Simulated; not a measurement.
## What spin–orbit coupling does to the bands of InTe

```xyz
2
Lattice="3.6100 0.0000 0.0000 0.0000 3.6100 0.0000 0.0000 0.0000 3.6100" Properties=species:S:1:pos:R:3 pbc="T T T"
In    0.0000    0.0000    0.0000
Te    1.8050    1.8050    1.8050
```

Atoms are numbered in the order listed.

The cell comes from COD entry 1537671, which wasn't checked; take it as a given geometry.

All numbers are computed: DFT, PBE, all-electron LAPW, scalar-relativistic; DFT, PBE, all-electron LAPW, Dirac equation with spin-orbit coupling.

Sampling and basis: a Γ-centred 10×10×10 k mesh, Fermi–Dirac smearing of 0.05 eV, basis error target 1 meV/atom, no spin polarisation.

Levels between -8 and -1 eV, each run counted from its own valence-band top where it has a gap, else its Fermi level. Scalar levels are listed once for both spins; with the coupling every spinor state is counted. Levels near the edges of the range can cross them.

At Γ (0.000, 0.000, 0.000) the scalar-relativistic levels are -2.48, -1.74 (×3). What are they with spin–orbit coupling?

-2.46 (×2), -2.31 (×2), -1.47 (×4).

At R (0.500, 0.500, 0.500) the scalar-relativistic levels are -3.37 (×3), -2.08. What are they with spin–orbit coupling?

-3.81 (×2), -3.15 (×4), -2.06 (×2), -1.08 (×2).

At M (0.500, 0.500, 0.000) the scalar-relativistic levels are -5.69 (×2), -4.46. What are they with spin–orbit coupling?

-5.82 (×2), -5.59 (×2), -4.45 (×2).

Time and hardware: of two timed runs behind this (inputs of 2 atoms), the shorter took 24 s of wall time and the longer 2.7 min, on one thread of Arm Neoverse V1 or Intel Xeon Platinum 8375C (Ice Lake). Launch command: `dft run input.yaml --threads 1 --pin off --max-ram 2048MiB --backend cpu --events-out ev --progress --plain --runs-dir out`. The hosts were shared, so the times are rough. The program was a development build.
